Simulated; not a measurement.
Method: DFT PBE, scalar-relativistic, plane waves, PAW. All cells share a 420 eV cutoff and Γ-centred k meshes spaced at most about 0.3 Å⁻¹ (about 0.25 or finer for metals, 2π included). No spin polarisation.

All energies are static (0 K, no zero-point motion).

Problem. Order these relaxed structures of ZrS2 by energy, lowest first, with the energy over the lowest of them.
A.

```cif
data_structure
_symmetry_space_group_name_H-M 'I4/mcm'
_symmetry_Int_Tables_number 140
_cell_length_a 6.4747
_cell_length_b 6.4747
_cell_length_c 7.1068
_cell_angle_alpha 90.000
_cell_angle_beta 90.000
_cell_angle_gamma 90.000
_cell_volume 297.93
loop_
_atom_site_label
_atom_site_type_symbol
_atom_site_symmetry_multiplicity
_atom_site_Wyckoff_symbol
_atom_site_fract_x
_atom_site_fract_y
_atom_site_fract_z
_atom_site_occupancy
Zr1 Zr 4 c 0.00000 0.00000 0.50000 1
S1 S 8 h 0.64480 0.14480 0.00000 1
```

B.

```cif
data_structure
_symmetry_space_group_name_H-M 'R-3m:H'
_symmetry_Int_Tables_number 166
_cell_length_a 4.7250
_cell_length_b 4.7250
_cell_length_c 9.1284
_cell_angle_alpha 90.000
_cell_angle_beta 90.000
_cell_angle_gamma 120.000
_cell_volume 176.49
loop_
_atom_site_label
_atom_site_type_symbol
_atom_site_symmetry_multiplicity
_atom_site_Wyckoff_symbol
_atom_site_fract_x
_atom_site_fract_y
_atom_site_fract_z
_atom_site_occupancy
Zr1 Zr 3 a 0.00000 0.00000 0.00000 1
S1 S 6 c 0.33333 0.66667 0.94807 1
```

C.

```cif
data_structure
_symmetry_space_group_name_H-M 'I4/mcm'
_symmetry_Int_Tables_number 140
_cell_length_a 5.9277
_cell_length_b 5.9277
_cell_length_c 6.2037
_cell_angle_alpha 90.000
_cell_angle_beta 90.000
_cell_angle_gamma 90.000
_cell_volume 217.99
loop_
_atom_site_label
_atom_site_type_symbol
_atom_site_symmetry_multiplicity
_atom_site_Wyckoff_symbol
_atom_site_fract_x
_atom_site_fract_y
_atom_site_fract_z
_atom_site_occupancy
Zr1 Zr 4 a 0.00000 0.00000 0.25000 1
S1 S 8 h 0.16676 0.33324 0.50000 1
```

Solution. B (0 meV/atom), C (114 meV/atom), A (671 meV/atom). Forms: B R-3m; C I4/mcm; A I4/mcm. Counting S atoms around Zr (those within 1.25 times the shortest such distance or 1.15 times the sum of covalent radii): B has Zr 8; C has Zr 8; A has Zr 4. Origin: A and C, invented; B, invented, then shaken at random and relaxed again. The lowest form computed isn't among them: it has the cadmium iodide type, space group P-3m1 (No. 164), 26.5 Å³/atom, is reached from a Materials Project cell and lies 267 meV/atom below the best shown.

Cells relaxed within their symmetry can be saddle points. Some structure types and database cells were kept out of the candidates from the start, so a known form may be missing.
